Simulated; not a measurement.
## Two inputs for CdIn2Se4

Cell: a computed structure from the Materials Project (it need not be an observed phase), taken as it stands.

Space group Fd-3m:1 (No. 227); a = 11.5765 Å.

```
site  Wyckoff  site symmetry       x       y       z
  Cd       8a           -43m  0.5000  0.5000  0.0000
  In      16d           .-3m  0.1250  0.3750  0.8750
  Se      32e            .3m  0.3655  0.3655  0.8655
```

One atom of each set is listed; the run and its k-mesh use a cell of 14 atoms with edges of 8.19, 8.19, 8.19 Å.

Reference run. Method: Kohn–Sham DFT, PBE, plane waves and PAW, scalar-relativistic, 420 eV cutoff, Γ-centred 5×5×5 k-points, Fermi–Dirac smearing 0.05 eV.

Problem. The input is changed as follows: `kpoints.mp_grid.grid`: [5, 5, 5] → [2, 2, 2]. What happens to V_zz (10²¹ V/m²) and η?

Solution. 

```json
{"site": "In", "V_zz reference": "-1.49", "η reference": "0.00", "V_zz changed": "-1.50", "η changed": "0.00"}
{"site": "Se", "V_zz reference": "5.67", "η reference": "0.00", "V_zz changed": "4.48", "η changed": "0.00"}
```

The largest change of V_zz is on Se, from 5.67 to 4.48. In per cent, |V_zz| changes by -21 on Se (all sites that start above 2). Sites without a gradient aren't listed. SCF iterations: 7 and 6. In the changed run the k-mesh is coarser than the standard one, so its values aren't converged ones.

On the reference run: The run finds no gap above 0.1 eV (a metal, or nearly one), so the gradients can move by 10 % or more with the k-mesh. Without spin–orbit coupling (the program notes it for Cd and In) the gradients can shift by some per cent, and by up to a factor of two, as the program warns. Semilocal functionals make gaps too small and can close them, so the real compound need not be a metal.

Run times: of two timed runs behind this (inputs of 14 atoms), the shorter took 13 s of wall time and the longer 39 s, on one thread of Arm Neoverse V2. Launch command: `dft run input.yaml --threads 1 --pin off --max-ram 2560MiB --backend cpu --events-out ev --progress --plain --runs-dir out`. The hosts were shared, so the times are rough. The program was a development build.
